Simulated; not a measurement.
A surface is cut from this relaxed crystal of KAgSe:

```
K Ag Se
1.0
     4.56458    0.00000    0.00000
     0.00000    4.56458    0.00000
     0.00000    0.00000    7.74886
K Ag Se
2 2 2
Direct
  0.00000 0.50000 0.66322
  0.50000 0.00000 0.33678
  0.00000 0.00000 0.00000
  0.50000 0.50000 0.00000
  0.00000 0.50000 0.21483
  0.50000 0.00000 0.78517
```

Miller indices refer to the conventional cell of P4/nmm (No. 129), a = 4.565 Å, b = 4.565 Å, c = 7.749 Å, α = 90.00°, β = 90.00°, γ = 90.00°. The bulk's gap is 0.46 eV.

The (001) slab of 10 planes, 13.0 Å thick with 15 Å of vacuum as cut; outer planes K (top) and K (bottom).

These are results of DFT PBE, scalar-relativistic, plane waves, PAW, not measurements. Plane waves to 420 eV, a k mesh through Γ of 8×8×1 on the computed 12-atom cell and Gaussian smearing (0.05 eV); no spin polarisation. The cell repeats along c with a dipole correction in the vacuum.


Results for the relaxed slab:

```yaml
Surface_energy_mean_of_both_faces: 0.12 J/m²
Gap_of_the_slab_on_the_mesh: 0.56 eV
```

Relaxation lowers the energy by 0.001 J/m² a face; the largest move is 0.027 Å.

```csv
plane (bottom to top),atoms,"spacing to next, bulk (Å)",relaxed (Å),change (%)
1,K,0.945,0.899,-4.9
2,Se,1.665,1.679,+0.9
3,Ag2,1.665,1.666,+0.1
4,Se,0.945,0.946,+0.1
5,K,2.530,2.533,+0.2
6,K,0.945,0.946,+0.1
7,Se,1.665,1.666,+0.1
8,Ag2,1.665,1.679,+0.9
9,Se,0.945,0.899,-4.9
10,K,,,
```

Gaps are read on the k points sampled, so a band crossing between them can be missed.

Wall time of the runs, where recorded: PBE single point (2 runs, 6 to 12 atoms), 28 to 64 s each; PBE cell relaxation (6 atoms), 76 s; PBE relaxation (12 atoms), 2.7 min. They ran on one thread (processor not recorded). Launch command: `dft run input.yaml --threads 1 --pin off --max-ram 3072MiB --backend cpu --events-out ev --progress --plain --runs-dir out`. Each time covers all that its run computed. The program was a development build.
